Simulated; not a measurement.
# InTe: the cost of one run

Method: DFT PBE, scalar-relativistic, plane waves, PAW.

2 further runs of the same task are left out: 2 set aside as unsound or not needed.

## Step 1: The structure to begin with

Symmetry: Fm-3m, No. 225, cubic system. Conventional cell: a = 6.287 Å, b = 6.287 Å, c = 6.287 Å, α = 90.00°, β = 90.00°, γ = 90.00°. In (site symmetry m-3m) has 6 Te at 3.14 Å as nearest neighbours. Te (site symmetry m-3m) has 6 In at 3.14 Å as nearest neighbours.

As a file:

```
In Te
1.0
     0.00000    3.14338    3.14338
     3.14338    0.00000    3.14338
     3.14338    3.14338    0.00000
In Te
1 1
Direct
  0.00000 0.00000 0.00000
  0.50000 0.50000 0.50000
```

This cell was relaxed beforehand with the same method: volume 31.06 Å³/atom, gap on the mesh none (metal).

## Step 2: Next: the cluster of 10 host atoms, cut as a sphere about bond

The cluster is cut from the relaxed crystal and set in a periodic box with vacuum round it. Its excess energy counts from the bulk, -6289.1971 eV an atom.

The cell holds 5 In, 5 Te: a = 14.800 Å, b = 11.900 Å, c = 15.400 Å, α = 90.00°, β = 90.00°, γ = 90.00°.

## Step 3: Relaxation

Contents of input.yaml:

```yaml
crystal:
  lattice:
    - [14.8, 0.0, 0.0]
    - [0.0, 11.9, 0.0]
    - [0.0, 0.0, 15.4]
  atoms:
    - { symbol: In, position: [0.5, 0.3679252849, 0.5], spin: 0.4 }
    - { symbol: Te, position: [0.2876095797, 0.3679252849, 0.5], spin: 0.4 }
    - { symbol: Te, position: [0.7123904203, 0.3679252849, 0.5], spin: 0.4 }
    - { symbol: In, position: [0.5, 0.6320747151, 0.2958845311], spin: 0.4 }
    - { symbol: In, position: [0.5, 0.6320747151, 0.7041154689], spin: 0.4 }
    - { symbol: Te, position: [0.5, 0.3679252849, 0.2958845311], spin: 0.4 }
    - { symbol: Te, position: [0.5, 0.3679252849, 0.7041154689], spin: 0.4 }
    - { symbol: In, position: [0.2876095797, 0.6320747151, 0.5], spin: 0.4 }
    - { symbol: In, position: [0.7123904203, 0.6320747151, 0.5], spin: 0.4 }
    - { symbol: Te, position: [0.5, 0.6320747151, 0.5], spin: 0.4 }
basis:
  ecutwfc: 420
kpoints:
  mp_grid: { grid: [1, 1, 1] }
hamiltonian:
  xc: pbe
scf:
  occupations: { method: gaussian, width: 0.05 }
output:
  forces: true
  eigenvalues: true
  populations: true
  write_density: true
  write_potential: true
  elf: true
  volumetric_format: npy
magnetization:
  spin_polarized: true
relax:
  adjacent_minimum: "off"
  f_tol: 0.03
  max_steps: 40
```

Run with:

```
dft run input.yaml --threads 4 --pin off --max-ram 11264MiB --backend cpu --events-out ev --progress --plain --runs-dir out
```

Q: Estimate wall time and peak memory on 4 threads of Intel Xeon Platinum 8488C (Sapphire Rapids), shared host.

About 1.8 min, with a peak of 2.4 GiB.
